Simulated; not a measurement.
# MgPd: further runs on the relaxed cell

The task here is to estimate one member of a computed series from the others.

Computed with an electronic-structure code (DFT PBE, scalar-relativistic, plane waves, PAW, unless a step's input says otherwise).

## The system as given

It takes space group Pm-3m (No. 221, cubic). The conventional cell has a = 3.186 Å, b = 3.186 Å, c = 3.186 Å, α = 90.00°, β = 90.00°, γ = 90.00°. Mg (site symmetry m-3m) has 8 Pd at 2.76 Å as nearest neighbours. Pd (site symmetry m-3m) is surrounded by 8 Mg at 2.76 Å.

As a file:

```
Mg Pd
1.0
     3.18606    0.00000    0.00000
     0.00000    3.18606    0.00000
     0.00000    0.00000    3.18606
Mg Pd
1 1
Cartesian
  0.0000 0.0000 0.0000
  1.5930 1.5930 1.5930
```

This cell was relaxed beforehand with the same method: volume 16.17 Å³/atom, gap on the mesh none (metal).

The first run:

File input.yaml:

```yaml
crystal:
  lattice:
    - [3.1860601229, 0.0, 0.0]
    - [0.0, 3.1860601229, 0.0]
    - [0.0, 0.0, 3.1860601229]
  atoms:
    - { symbol: Mg, position: [0.0, 0.0, 0.0] }
    - { symbol: Pd, position: [0.5, 0.5, 0.5] }
basis:
  ecutwfc: 420
kpoints:
  mp_grid: { grid: [14, 14, 14] }
hamiltonian:
  xc: pbesol
scf:
  occupations: { method: gaussian, width: 0.1 }
output:
  forces: true
  stress: true
  eigenvalues: true
  write_density: true
  write_potential: true
  elf: true
  volumetric_format: npy
relax:
  adjacent_minimum: "off"
  f_tol: 0.005
  max_steps: 50
  cell: { stress_tol: 0.05 }
```

On the command line:

```sh
dft run input.yaml --threads 1 --pin off --max-ram 2560MiB --backend cpu --events-out ev --progress --plain --runs-dir out
```

Steps of the session up to this table: Relaxing with PBEsol; Relaxing with LDA; Relaxing with PBE+D3(BJ).

One of the session's tables, all rows but one given; the rest of the session is left out.

It belongs to the step «One structure, several functionals». 

```
functional  a (Å)  b (Å)  c (Å)  volume (Å³/atom)
       PBE  3.186  3.186  3.186             16.17
    PBEsol      ?      ?      ?                 ?
       LDA  3.101  3.101  3.101             14.92
PBE+D3(BJ)  3.129  3.129  3.129             15.32
```

Q: Estimate the row for PBEsol from the others.

As computed: a (Å): 3.141; b (Å): 3.141; c (Å): 3.141; volume (Å³/atom): 15.50. In the column «a (Å)» it lies between PBE+D3(BJ) (3.129) and PBE (3.186).

Wall times with 2 atoms in the input, where recorded: PBE+D3(BJ) cell relaxation, 16 s; PBE cell relaxation, 16 s; LDA cell relaxation, 16 s; PBEsol cell relaxation, 17 s; PBE single point with spin-orbit coupling, 26 s. They ran on one thread of Arm Neoverse V1 (where recorded). Each time covers all that its run computed. Some hosts were shared, so the times are rough. The program was a development build.
